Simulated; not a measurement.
A plane-wave DFT run (scalar-relativistic PAW potentials unless the input names others): input and command.

```yaml
crystal:
  lattice:
    - [6.4847021841, 0.0, 0.0]
    - [-3.2423510921, 5.6159168274, 0.0]
    - [0.0, 0.0, 11.4880885192]
  atoms:
    - { symbol: Rb, position: [0.0, 0.0, 0.25] }
    - { symbol: Rb, position: [0.0, 0.0, 0.75] }
    - { symbol: Rb, position: [0.3333333333, 0.6666666667, 0.5804228278] }
    - { symbol: Rb, position: [0.6666666667, 0.3333333333, 0.0804228278] }
    - { symbol: Rb, position: [0.6666666667, 0.3333333333, 0.4195771722] }
    - { symbol: Rb, position: [0.3333333333, 0.6666666667, 0.9195771722] }
    - { symbol: Sb, position: [0.3333333333, 0.6666666667, 0.25] }
    - { symbol: Sb, position: [0.6666666667, 0.3333333333, 0.75] }
basis:
  ecutwfc: 420
kpoints:
  mp_grid: { grid: [6, 6, 4] }
hamiltonian:
  xc: pbe
scf:
  occupations: { method: gaussian, width: 0.01 }
  max_iter: 5
output:
  forces: true
  eigenvalues: true
  stress: true
```

```bash
dft run input.yaml --threads 2 --pin off --max-ram 5120MiB --backend cpu --events-out ev --progress --plain --runs-dir out
```

Abridged log:
```
Basis set: ecut = 420 eV, 8175 PW (Γ), exchange–correlation on 90×90×160 points (8 copies of the dense FFT grid, shifted against one another)
Bands: 51, of which v1, the nominal top of the filled ones, is band 42 counted from 1 (41 counted from 0)
Symmetry: 24 space group operations
k-points: 21 of 144
SCF iter   1: F=—  HF=-32575.988049 eV  |F-HF|=—  |Δ(HF+E_count)|=         —  Δρ=9.62e-4  dr2=7.54e-3  ethr=1.77e-3  ⟨swp⟩=10.9  Hψ=4974  notcnv=0  defer=1
SCF iter   2: F=—  HF=-32575.988024 eV  |F-HF|=—  |Δ(HF+E_count)|=   2.47e-5  Δρ=5.78e-4  dr2=2.88e-3  ethr=8.97e-6  ⟨swp⟩=4.0  Hψ=2588  notcnv=0  defer=59
SCF iter   3: F=—  HF=-32575.989798 eV  |F-HF|=—  |Δ(HF+E_count)|=   1.77e-3  Δρ=2.81e-4  dr2=7.94e-4  ethr=3.43e-6  ⟨swp⟩=8.1  Hψ=6825  notcnv=0
automatic band count: iteration 3 solves 50 bands in place of 51: the levels show a gap, and the empty bands left out lie too high to hold charge; the band table lists the bands solved (type scf.n_extra_bands for more)
SCF iter   4: F=—  HF=-32575.990041 eV  |F-HF|=—  |Δ(HF+E_count)|=   2.44e-4  Δρ=1.12e-4  dr2=7.73e-5  ethr=9.45e-7  ⟨swp⟩=5.5  Hψ=5598  notcnv=0
SCF iter   5: F=—  HF=-32575.990150 eV  |F-HF|=—  |Δ(HF+E_count)|=   1.09e-4  Δρ=3.26e-5  dr2=1.36e-5  ethr=9.20e-8  ⟨swp⟩=10.6  Hψ=5492  notcnv=0
automatic band count: iteration 5 solves 51 bands in place of 50: the SCF can't look for a level among the bands left out, or has no iteration left to take one in, so it keeps every band
```

Problem. What should be changed?

Solution. The fault is too few SCF iterations (scf.max_iter: not typed → 5, the first being the value of the sound run). Setting it back cures it. The log, from which this was withheld above, says: «Error: did not converge after 5 iterations: dr2 = 1.36e-5 (threshold 1.00e-7), under the density mixer `msr1`, which `scf.mixing.algorithm: auto` chose by the deck's other keys (type `scf.mixing.algorithm: msr1` to keep it); raise `scf.max_iter`, which need not help a stalled SCF, or adjust the mixing (`scf.mixing`) or, under a smearing, its width (`scf.occupations.width` …» The run stopped without converging. A reference run on usual settings, whose relaxation ended at this geometry, converged, and the end of its own relaxation has pressure -0.27 GPa, largest force 0.006 eV/Å, gap on the mesh 0.05 eV.

It took 15 s on 2 threads of Arm Neoverse V1, on a shared host, peak memory 0.77 GiB.